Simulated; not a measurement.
MgSi:

```xyz
4
Lattice="5.3304 -1.4828 0.0000 5.3304 1.4828 0.0000 -1.6527 0.0000 4.4806" Properties=species:S:1:pos:R:3 pbc="T T T"
Si    3.4431    0.0000    0.7096
Si    5.5650    0.0000    3.7710
Mg    0.6088    0.0000    1.4071
Mg    8.3993    0.0000    3.0735
```

The cell comes from a database or a generator and needn't be the stable form of this composition.

```yaml
Program: an electronic-structure code
Task: relaxation of cell and atoms
Functional: HSE06
Potentials_or_basis: built-in PAW
Cutoff: "420 eV (not typed: the program's choice for these potentials)"
k_mesh: 6 × 6 × 4
Occupations: fermi-dirac, width 0.05 eV
Spin: no spin polarisation
```

At the start: volume 17.71 Å³/atom.

Problem. Where does the relaxation end?

Solution. It ends after 12 steps and the volume is 18.04 Å³/atom (+1.9 %); space group C2/m (No. 12, to 0.05 Å).

The path:
```
step  energy change (eV)  largest force (eV/Å)  volume (Å³)
   1              0.0000                0.3401        70.83
   2             -0.1434                0.9561        69.96
   3             -0.2091                0.9233        69.60
   4             -0.3562                0.6226        70.98
   5             -0.3928                0.2990        71.90
   6             -0.3978                0.1591        72.03
   7             -0.4036                0.0330        72.12
   8             -0.4040                0.0123        72.17
   9             -0.4040                0.0045        72.14
  10             -0.4050                0.0046        72.14
  11             -0.4050                0.0011        72.15
  12             -0.4050                0.0011        72.15
```

Final structure:
```cif
data_structure
_symmetry_space_group_name_H-M 'P 1'
_symmetry_Int_Tables_number 1
_cell_length_a 5.3802
_cell_length_b 5.3802
_cell_length_c 4.5539
_cell_angle_alpha 107.765
_cell_angle_beta 107.765
_cell_angle_gamma 35.294
_cell_volume 72.15
loop_
_atom_site_label
_atom_site_type_symbol
_atom_site_fract_x
_atom_site_fract_y
_atom_site_fract_z
_atom_site_occupancy
Si1 Si 0.34022 0.34022 0.14443 1
Si2 Si 0.65978 0.65978 0.85557 1
Mg1 Mg 0.10521 0.10521 0.32575 1
Mg2 Mg 0.89479 0.89479 0.67425 1
```

Caveat: the k mesh is coarse (spacing up to 0.37 Å⁻¹), so the values aren't converged, least of all with exact exchange; the plane-wave basis is chosen anew once the cell has moved, so the energies of steps on either side of that aren't comparable; the PAW data sets come from PBE, with cores solved anew for the run's functional, which leaves a small shift of forces and pressure.

The HSE06 cell relaxation behind this (4 atoms in its input) took 2.7 min of wall time on one NVIDIA H100 GPU, with 2 threads of AMD EPYC 7R13 (Zen 3). The host was shared, and the program was a development build.
